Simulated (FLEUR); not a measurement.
# Na (Im-3m) in FLEUR: further runs

Runs on Na. Level: PBE. Tasks: equation of state.

Program: FLEUR MaX-R8.1 (later development tree). These are calculated values, not measurements. Logs are shortened: lines on timing, memory, paths and dates and some standing lists are left out, and cuts for length are marked.

## Step 1: Starting point

It takes space group Im-3m (No. 229, cubic). Conventional cell: a = 4.282 Å, b = 4.282 Å, c = 4.282 Å, α = 90.00°, β = 90.00°, γ = 90.00°. Around Na (site symmetry m-3m) lie 8 Na at 3.71 Å.

## Step 2: Equation of state, PBE, 36.90 Å³/atom (volume scaled by 0.94)

inp.xml reads:

```xml
<?xml version="1.0" encoding="UTF-8" standalone="no"?>
<fleurInput fleurInputVersion="0.39">
   <comment>
      Na                                                                                                  
   </comment>
   <calculationSetup>
      <cutoffs Kmax="3.8" Gmax="11.8" GmaxXC="11.8" numbands="0"/>
      <scfLoop itmax="60" minDistance="0.00001" maxIterBroyd="15" imix="Anderson" alpha="0.05" precondParam="0.0" spinf="2.0" sdNocoIR="T"/>
      <coreElectrons ctail="T" frcor="F" kcrel="0" coretail_lmax="0"/>
      <xcFunctional name="pbe" relativisticCorrections="F"/>
      <magnetism jspins="1"/>
      <soc l_soc="F" theta="0.0" phi="0.0" spav="F"/>
      <expertModes spex="0" secvar="F"/>
      <geometryOptimization l_f="F" forcealpha="1.0" forcemix="BFGS" epsdisp="0.0005" epsforce="0.0002"/>
      <ldaU l_linMix="F" mixParam="0.05" spinf="1.0"/>
   </calculationSetup>
   <cell>
      <bzIntegration valenceElectrons="9.0" mode="hist" fermiSmearingEnergy="0.00183747">
         <kPointListSelection listName="default-1"/>
         <!-- k-points included here -->
         <xi:include xmlns:xi="http://www.w3.org/2001/XInclude" href="kpts.xml"> </xi:include>
      </bzIntegration>
      <!-- symmetry operations included here -->
      <xi:include xmlns:xi="http://www.w3.org/2001/XInclude" href="sym.xml"> </xi:include>
      <bulkLattice scale="0.9795861087">
         <bravaisMatrix>
            <row-1>   -4.0459036327686002     4.0459036327686002     4.0459036327686002</row-1>
            <row-2>    4.0459036327686002    -4.0459036327686002     4.0459036327686002</row-2>
            <row-3>    4.0459036327686002     4.0459036327686002    -4.0459036327686002</row-3>
         </bravaisMatrix>
      </bulkLattice>
   </cell>
   <atomSpecies>
      <species name="Sodium (Na)" element="Na" atomicNumber="11">
         <mtSphere radius="2.66" gridPoints="879" logIncrement="0.013"/>
         <atomicCutoffs lmax="11" lnonsphr="8"/>
         <electronConfig flipSpins="F">
            <coreConfig>(1s1/2)</coreConfig>
            <valenceConfig>(2s1/2) (2p1/2) (2p3/2) (3s1/2)</valenceConfig>
            <stateOccupation state="(3s1/2)" spinUp="0.500000" spinDown="0.500000"/>
         </electronConfig>
         <energyParameters s="3" p="2" d="3" f="4"/>
         <lo type="SCLO" l="0" n="2" eDeriv="0"/>
         <lo type="HELO" l="1" n="3" eDeriv="0"/>
         <lo type="HELO" l="1" n="3" eDeriv="1"/>
         <lo type="SCLO" l="2" n="3" eDeriv="2"/>
         <lo type="SCLO" l="3" n="4" eDeriv="2"/>
      </species>
   </atomSpecies>
   <atomGroups>
      <atomGroup species="Sodium (Na)">
         <relPos label="                   1">.0000000000 .0000000000 .0000000000</relPos>
         <force calculate="T" relaxXYZ="TTT"/>
      </atomGroup>
   </atomGroups>
   <output dos="F" band="F" slice="F">
      <checks vchk="F" cdinf="F"/>
      <bandDOS minEnergy="-.5*Htr" maxEnergy="0.5*Htr" sigma="0.015" storeEVData="T"/>
      <vacuumDOS vacdos="F" integ="F" star="F" nstars="0" locx1="0.0" locy1="0.0" locx2="0.0" locy2="0.0" nstm="0" tworkf="0.0"/>
      <unfoldingBand unfoldBand="F" supercellX="1" supercellY="1" supercellZ="1"/>
      <plotting iplot="0" polar="F">
         <plot TwoD="T" vec1="  1.0  0.0  0.0" vec2="  0.0  1.0  0.0" vec3="  0.0  0.0  1.0" zero="  0.0  0.0  0.0" file="plot"/>
      </plotting>
      <chargeDensitySlicing numkpt="0" minEigenval="0.0" maxEigenval="0.0" nnne="0" pallst="F"/>
      <specialOutput eonly="F"/>
      <moessbauerParams electricFieldGradient="T" isomerShift="T" coreHyperfine="T" valenceHyperfine="T"/>
      <magneticCircularDichroism mcd="F" energyLo="-10.0" energyUp="0.0"/>
   </output>
  <!-- We include the file relax.xml here to enable relaxations (see documentation) -->
  <xi:include xmlns:xi="http://www.w3.org/2001/XInclude" href="relax.xml"> <xi:fallback/> </xi:include>
</fleurInput>
```

Potentials or basis: all-electron, FLAPW.

Launch:

```console
> inpgen -f crystal.txt -profile fastHighL
> # inp.xml edited to the form shown
> fleur_MPI
```

Log:

```text
Welcome to FLEUR        (www.flapw.de)
      MaX-Release 8.1          (www.max-centre.eu)

 ========== k-point set info ==========
 Selected k-point list: default-1
 k-point list type: mesh
 9 x 9 x 9
 Number of k points: 35

 ------------Calculation Setup---------------------------
 Number of MPI-tasks      :            1
 Number of PE/node        :            1
 Number of OMP-threads    :            1
 Most efficient MPI parallelization for:
           1           5           7          35
 Additional eigenvalue parallelization possible
 Number of basis functions:          276
 Approximate size of matrices (H+S) per k-point:         0.001 GB
 --------------------------------------------------------
 Iteration:     1   Distance:       0.64184147 me/bohr^3
 Iteration:     2   Distance:       0.60898550 me/bohr^3
 Iteration:     3   Distance:       0.21238199 me/bohr^3
 Iteration:     4   Distance:       0.03820783 me/bohr^3
 Iteration:     5   Distance:       0.02096019 me/bohr^3
 Iteration:     6   Distance:       0.00255134 me/bohr^3
 Iteration:     7   Distance:       0.00208002 me/bohr^3
 Iteration:     8   Distance:       0.00012737 me/bohr^3
 Iteration:     9   Distance:       0.00000962 me/bohr^3

 ********************************************************************
 Run finished successfully
 Stop message:
   all done
 ********************************************************************
```

out.xml (last iteration):

```text
<iteration numberForCurrentRun="    9" overallNumber="    9">
         <energyParameters units="Htr">
            <atomicEP atomType="1" spin="1" branch="3s" branchLowest="-1.93" branchHighest="1.13" value="0.0761269772"/>
            <atomicEP atomType="1" spin="1" branch="2p" branchLowest="-9.99" branchHighest="-0.89" value="-0.9008619309"/>
            <atomicEP atomType="1" spin="1" branch="3d" branchLowest="-9.99" branchHighest="1.60" value="0.3383897754"/>
            <atomicEP atomType="1" spin="1" branch="4f" branchLowest="-9.99" branchHighest="2.91" value="0.5029958295"/>
            <loAtomicEP atomType="1" spin="1" branch="2s" branchLowest="-37.83" branchHighest="-1.93" value="-1.9349532616"/>
            <heloAtomicEP atomType="1" spin="1" branch="3p" branchLowest="0.94" branchHighest="0.94" value="0.9435330993"/>
            <heloAtomicEP atomType="1" spin="1" branch="3p" branchLowest="0.94" branchHighest="0.94" value="0.9435330993"/>
            <loAtomicEP atomType="1" spin="1" branch="3d" branchLowest="-9.99" branchHighest="1.60" value="0.3383903241"/>
            <loAtomicEP atomType="1" spin="1" branch="4f" branchLowest="-9.99" branchHighest="2.91" value="0.5029989396"/>
         </energyParameters>
         <eigenvalues>
            <eigenvaluesAt spin="1" ikpt="1" k_x="0.00000000" k_y="0.00000000" k_z="0.00000000">
                      -1.9350346024       -0.9025582131       -0.9025582131       -0.9025582131       -0.1080298608
                       0.4448718759        0.4448718759        0.4448718759
            </eigenvaluesAt>
            <eigenvaluesAt spin="1" ikpt="2" k_x="0.00000000" k_y="0.00000000" k_z="0.11111111">
                      -1.9350258505       -0.9027148804       -0.9026107313       -0.9025578231       -0.1000302769
                       0.3627601745        0.4059501701        0.4196480863
            </eigenvaluesAt>
            <eigenvaluesAt spin="1" ikpt="3" k_x="0.00000000" k_y="0.00000000" k_z="0.22222222">
                      -1.9350037218       -0.9031100782       -0.9027440488       -0.9025568333       -0.0762297280
                       0.2587326905        0.3621827680        0.3867154797
            </eigenvaluesAt>
            <eigenvaluesAt spin="1" ikpt="4" k_x="0.00000000" k_y="0.00000000" k_z="0.33333333">
                      -1.9349785622       -0.9035564922       -0.9028954584       -0.9025559861       -0.0371954187
                       0.1656991186        0.3320552547        0.3635021862
            </eigenvaluesAt>
         </eigenvalues>
         <bandgap value="0.1983999588" units="eV"/>
         <sumValenceSingleParticleEnergies value="-9.3235400047" units="Htr"/>
         <FermiEnergy value="0.0121643986" units="Htr"/>
         <valenceDensity>
            <mtCharges spin="1">
               <mtCharge atomType="1" total="8.2365784" s="2.1877520" p="6.0439211" d="0.0047804" f="0.0001196"/>
            </mtCharges>
            <spinDependentCharge spin="1" total="9.0000000" interstitial="0.7634216" mtSpheres="8.2365784"/>
            <totalCharge value="9.0000000000"/>
         </valenceDensity>
         <coreStates atomType="     1" atomicNumber=" 11" spin="1" kinEnergy="    112.8197621451" eigValSum="    -75.6684263351" lostElectrons=" 0.000000">
            <state n="1" l="0" j="0.5" energy="-37.8342131675" weight="1.0000000000"/>
         </coreStates>
         <allElectronCharges>
            <spinDependentCharge spin="1" total="11.0000000" interstitial="0.7634216" mtSpheres="10.2365784"/>
            <totalCharge value="11.0000000001"/>
         </allElectronCharges>
         <moessbauerParams unitsHFF="kG" unitsIS="e/bohr^3" unitsEFG="Htr/bohr^2">
            <coreIsomerShift atomType="1" isTotal="827.84705">
               <shell n="1" l="0" isomerShift="827.84705"/>
            </coreIsomerShift>
            <isomerShift atomType="1" nucleusRadius="0.0000672" averageDensity="878.61295"/>
            <electricFieldGradient atomType="1" VXX="0.00000" VYY="0.00000" VZZ="0.00000" asymParam="0.00000">
            </electricFieldGradient>
         </moessbauerParams>
         <totalEnergy                                    value="     -162.4348813277" units="Htr">
            <sumOfEigenvalues                            value="      -84.9919663398">
               <coreElectrons value="-75.6684263351"/>
               <valenceElectrons value="-9.3235400047"/>
            </sumOfEigenvalues>
            <densityCoulombPotentialIntegral value="-229.0166853087"/>
            <densityEffectivePotentialIntegral value="-247.5226655426"/>
            <chargeDenXCDenIntegral value="-14.3577146655"/>
            <FockExchangeEnergyValence value="0.0000000000"/>
            <FockExchangeEnergyCore value="0.0000000000"/>
            <atomTypeDependentContributions atomType="1">
               <electronNucleiInteractionDifferentMTs value="194.3454598097"/>
               <MadelungTerm value="-1.7540634010"/>
            </atomTypeDependentContributions>
            <tkbTimesEntropy value="0.0001167916"/>
            <freeEnergy value="-162.4349981193"/>
            <extrapolationTo0K value="-162.4349397235"/>
         </totalEnergy>
         <densityConvergence units="me/bohr^3">
            <chargeDensity spin="1" distance="0.0000096205"/>
         </densityConvergence>
      </iteration>
```

It took 9.3 s on 1 thread of Arm Neoverse V1, shared host; peak memory 0.07 GiB.

What came out:

```yaml
Free_energy: -4420.0815 eV
Band_gap_on_the_k_mesh: none (metal or under the smearing width)
Valence_electrons_inside_the_program's_atomic_spheres: Na 8.24 (radii Na 2.66 bohr)
```

## Step 3: Equation of state, PBE, 37.69 Å³/atom (volume scaled by 0.96)

inp.xml, as its differences from that of step 2:

```diff
@@ -24,3 +24,3 @@
       <xi:include xmlns:xi="http://www.w3.org/2001/XInclude" href="sym.xml"> </xi:include>
-      <bulkLattice scale="0.9795861087">
+      <bulkLattice scale="0.9864848297">
          <bravaisMatrix>
```

Potentials or basis: all-electron, FLAPW.

Launch:

```console
> inpgen -f crystal.txt -profile fastHighL
> # inp.xml edited to the form shown
> fleur_MPI
```

Wall time 11 s (1 thread of Arm Neoverse V1, shared host); peak memory 0.07 GiB.

The run converged. Its results:

```yaml
Free_energy: -4420.0811 eV
Band_gap_on_the_k_mesh: none (metal or under the smearing width)
Valence_electrons_inside_the_program's_atomic_spheres: Na 8.23 (radii Na 2.66 bohr)
```

## Step 4: Equation of state, PBE, 38.47 Å³/atom (volume scaled by 0.98)

inp.xml, as its differences from that of step 3:

```diff
@@ -24,3 +24,3 @@
       <xi:include xmlns:xi="http://www.w3.org/2001/XInclude" href="sym.xml"> </xi:include>
-      <bulkLattice scale="0.9864848297">
+      <bulkLattice scale="0.9932883884">
          <bravaisMatrix>
```

Launch:

```console
> inpgen -f crystal.txt -profile fastHighL
> # inp.xml edited to the form shown
> fleur_MPI
```

It took 9.8 s on 1 thread of Arm Neoverse V1, shared host; peak memory 0.07 GiB.

It converged, with:

| Item | Value |
| --- | --- |
| Free energy | -4420.0800 eV |
| Band gap on the k mesh | none (metal or under the smearing width) |
| Valence electrons inside the program's atomic spheres | Na 8.23 (radii Na 2.66 bohr) |

## Step 5: Equation of state, PBE, 39.26 Å³/atom

inp.xml, as its differences from that of step 4:

```diff
@@ -24,3 +24,3 @@
       <xi:include xmlns:xi="http://www.w3.org/2001/XInclude" href="sym.xml"> </xi:include>
-      <bulkLattice scale="0.9932883884">
+      <bulkLattice scale="1.0000000000">
          <bravaisMatrix>
```

Launch:

```console
> inpgen -f crystal.txt -profile fastHighL
> # inp.xml edited to the form shown
> fleur_MPI
```

It took 10 s on 1 thread of Arm Neoverse V1, shared host; peak memory 0.07 GiB.

It converged, with:

* Free energy: -4420.0783 eV
* Band gap on the k mesh: none (metal or under the smearing width)
* Valence electrons inside the program's atomic spheres: Na 8.22 (radii Na 2.66 bohr)

## Step 6: Equation of state, PBE, 40.04 Å³/atom (volume scaled by 1.02)

inp.xml, as its differences from that of step 5:

```diff
@@ -24,3 +24,3 @@
       <xi:include xmlns:xi="http://www.w3.org/2001/XInclude" href="sym.xml"> </xi:include>
-      <bulkLattice scale="1.0000000000">
+      <bulkLattice scale="1.0066227096">
          <bravaisMatrix>
```

Potentials or basis: all-electron, FLAPW.

Launch:

```console
> inpgen -f crystal.txt -profile fastHighL
> # inp.xml edited to the form shown
> fleur_MPI
```

Run time: 12 s. Hardware: 1 thread of Arm Neoverse V1, shared host; peak memory 0.07 GiB.

Results (log left out):

```
Free energy                                           : -4420.0759 eV
Band gap on the k mesh                                : none (metal or under the smearing width)
Valence electrons inside the program's atomic spheres : Na 8.22 (radii Na 2.66 bohr)
```

## Step 7: Equation of state, PBE, 40.83 Å³/atom (volume scaled by 1.04)

inp.xml, as its differences from that of step 6:

```diff
@@ -24,3 +24,3 @@
       <xi:include xmlns:xi="http://www.w3.org/2001/XInclude" href="sym.xml"> </xi:include>
-      <bulkLattice scale="1.0066227096">
+      <bulkLattice scale="1.0131594038">
          <bravaisMatrix>
```

Launch:

```console
> inpgen -f crystal.txt -profile fastHighL
> # inp.xml edited to the form shown
> fleur_MPI
```

Wall time 10 s (1 thread of Arm Neoverse V1, shared host); peak memory 0.07 GiB.

The run converged. Its results:

| Property | Result |
| --- | --- |
| Free energy | -4420.0730 eV |
| Band gap on the k mesh | none (metal or under the smearing width) |
| Valence electrons inside the program's atomic spheres | Na 8.21 (radii Na 2.66 bohr) |

## Step 8: Equation of state, PBE, 41.61 Å³/atom (volume scaled by 1.06)

inp.xml, as its differences from that of step 7:

```diff
@@ -24,3 +24,3 @@
       <xi:include xmlns:xi="http://www.w3.org/2001/XInclude" href="sym.xml"> </xi:include>
-      <bulkLattice scale="1.0131594038">
+      <bulkLattice scale="1.0196128224">
          <bravaisMatrix>
```

Launch:

```console
> inpgen -f crystal.txt -profile fastHighL
> # inp.xml edited to the form shown
> fleur_MPI
```

It took 11 s on 1 thread of Arm Neoverse V1, shared host; peak memory 0.07 GiB.

It converged, with:

```yaml
Free_energy: -4420.0696 eV
Band_gap_on_the_k_mesh: none (metal or under the smearing width)
Valence_electrons_inside_the_program's_atomic_spheres: Na 8.21 (radii Na 2.66 bohr)
```

## Step 9: Equation of state, PBE

Potentials or basis: all-electron, FLAPW.

This step only gathers the single runs of the series.

What came out:

```yaml
Equilibrium_volume: "36.94 Å³/atom (rough: see the caveat)"
Bulk_modulus: 7.8 GPa (rough)
```

Energy against volume, from the lowest point:
| volume (Å³/atom) | energy (meV/atom) |
| --- | --- |
| 36.901 | 0.00 |
| 37.686 | 0.35 |
| 38.471 | 1.45 |
| 39.256 | 3.21 |
| 40.041 | 5.58 |
| 40.827 | 8.50 |
| 41.612 | 11.92 |

Caveat: the minimum lies near or beyond the end of the volumes run.
